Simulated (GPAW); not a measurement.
Runs of GPAW 26.7.0 on GaN. The structure is hexagonal, space group P6_3mc (No. 186). The conventional cell has a = 3.180 Å, b = 3.180 Å, c = 5.166 Å, α = 90.00°, β = 90.00°, γ = 120.00°. Ga (site symmetry 3m) is surrounded by 4 N at 1.94 to 1.95 Å. Around N (site symmetry 3m) lie 4 Ga at 1.94 to 1.95 Å. 

| task | level | potentials or basis | cell | k mesh | cutoff (eV) | smearing | response ecut | frequency | extrapolate | vertex | qp bands | mesh quality | gap on the mesh (eV) | pressure (GPa) | relaxed volume (Å³/atom) | largest force (eV/Å) |
| --- | --- | --- | --- | --- | --- | --- | --- | --- | --- | --- | --- | --- | --- | --- | --- | --- |
| relaxation of cell and atoms | PBE+D3 | GPAW PAW data sets (gpaw-data 1.2.1), pw | relaxed to 2 GPa | 7 × 7 × 4 | 800 | fermi-dirac 0.05 eV | - | - | - | - | - | not flagged | 1.77 | 2.0 | - | - |
| relaxation of cell and atoms | PBEsol+D3(BJ) | PAW data sets generated in the run's folder for this functional, pw | relaxed | 7 × 7 × 4 | 800 | fermi-dirac 0.05 eV | - | - | - | - | - | not flagged | 1.86 | -0.1 | 11.63 | 0.02 |
| relaxation of cell and atoms | BLYP+D3 | PAW data sets generated in the run's folder for this functional, pw | relaxed | 7 × 7 × 4 | 800 | fermi-dirac 0.05 eV | - | - | - | - | - | not flagged | 1.73 | 0.1 | 12.04 | 0.01 |
| single point | LDA | the program's PAW data sets (release 1.2.1) made for this functional, pw | as given | 8 × 8 × 4 | 600 | fermi-dirac 0.01 eV | - | - | - | - | - | not flagged | 2.08 | -2.7 | - | (c) |
| single point | PBE | GPAW PAW data sets (gpaw-data 1.2.1), pw | as given | 10 × 10 × 5 | 800 | fermi-dirac 0.05 eV | - | - | - | - | - | not flagged | 2.09 | 15.3 | - | 0.18 |
| relaxation of cell and atoms | OLYP+D4 | PAW data sets generated in the run's folder for this functional, pw | relaxed | 7 × 7 × 4 | 800 | fermi-dirac 0.05 eV | - | - | - | - | - | not flagged | (d) | -0.2 | 11.27 | 0.01 |
| single point | PBE | GPAW PAW data sets (gpaw-data 1.2.1), pw | as given | 8 × 8 × 4 | 600 | fermi-dirac 0.01 eV | - | - | - | - | - | not flagged | (b) | (a) | - | 0.18 |

Alike in all rows: no spin polarisation.

**Question.** Fill in the values left out.

**Answer.** (a) 9.7; (b) 2.05; (c) 0.17; (d) 2.29.

Caveats: the data sets keep Ga 3d, Li 1s and Be 1s frozen, and some such compounds lay over 1.5 % in volume off other programs; the real-space grid changes only in steps as the cell moves (some runs); the cutoff is short for stress and forces, so pressures can be off by a GPa or more (some runs); so large a pressure means that the cell lies far from this level's equilibrium, or that cutoff or potentials fall short (some runs).

A k mesh can miss the band edges, and the runs leave out spin-orbit coupling on Ga.

Wall times with 4 atoms in the input: LDA single point, 9.5 s; PBE single point (2 runs), 17 to 32 s each; PBE+D3 cell relaxation, 80 s; PBEsol+D3(BJ) cell relaxation, 81 s; BLYP+D3 cell relaxation, 2.1 min; OLYP+D4 cell relaxation, 3.7 min. They ran on one thread of various Arm Neoverse and Intel Xeon processors. Each time covers all that its run computed. The hosts were shared, so the times are rough.
